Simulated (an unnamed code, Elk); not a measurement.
Cu: a sweep of one setting

```xyz
1
Lattice="0.0000 1.8075 1.8075 1.8075 0.0000 1.8075 1.8075 1.8075 0.0000" Properties=species:S:1:pos:R:3 pbc="T T T"
Cu    0.0000    0.0000    0.0000
```

Conventional cell: a = 3.615 Å, b = 3.615 Å, c = 3.615 Å, α = 90.00°, β = 90.00°, γ = 90.00°. Cu (atom 1) has 12 Cu at 2.56 Å as nearest neighbours.

The cell is COD entry 5000216, as deposited and not checked against the literature; nothing was relaxed.

Sphere radii of the base run: Cu 2.22 bohr.

Theory: DFT, PBE, all-electron APW+lo, Dirac cores, scalar-relativistic bands (Elk 11.2.3 with local patches).

Numerical set-up: a Γ-centred 16×16×16 k mesh, Fermi–Dirac smearing of 0.0544 eV, R·Kmax = 8 on the mean sphere radius, lmax = 10, no spin polarisation; the unnamed code's LAPW agrees with Elk's plain run of this crystal in finding no gap (where the two part, Elk's levels and gaps are left out). One setting is then changed at a time.

```json
{"k mesh": "16×16×16 (base)", "free energy less the base's (meV/atom)": "0.0", "Cu 1s below the Fermi level (eV)": "8846.91", "charge in the sphere of Cu (e)": "27.879", "loops": "17", "basis size at Γ": "81"}
{"k mesh": "4×4×4", "free energy less the base's (meV/atom)": "163", "Cu 1s below the Fermi level (eV)": "8847.71", "charge in the sphere of Cu (e)": "27.874", "loops": "17", "basis size at Γ": "81"}
{"k mesh": "8×8×8", "free energy less the base's (meV/atom)": "?", "Cu 1s below the Fermi level (eV)": "8846.89", "charge in the sphere of Cu (e)": "27.879", "loops": "17", "basis size at Γ": "81"}
{"k mesh": "12×12×12", "free energy less the base's (meV/atom)": "4.3", "Cu 1s below the Fermi level (eV)": "8846.87", "charge in the sphere of Cu (e)": "27.877", "loops": "17", "basis size at Γ": "81"}
{"k mesh": "22×22×22", "free energy less the base's (meV/atom)": "?", "Cu 1s below the Fermi level (eV)": "8846.94", "charge in the sphere of Cu (e)": "27.878", "loops": "17", "basis size at Γ": "81"}
```

Problem. Give the missing entry: row "22×22×22", column "free energy less the base's (meV/atom)".

Solution. -0.8.

Problem. Give the missing entry: row "8×8×8", column "free energy less the base's (meV/atom)".

Solution. 30.3.

Wall time: unnamed code, 33 s, on one thread of Arm Neoverse V2 or Intel Xeon Platinum 8259CL (Skylake/Cascade Lake), where recorded. The unnamed code was a development build.
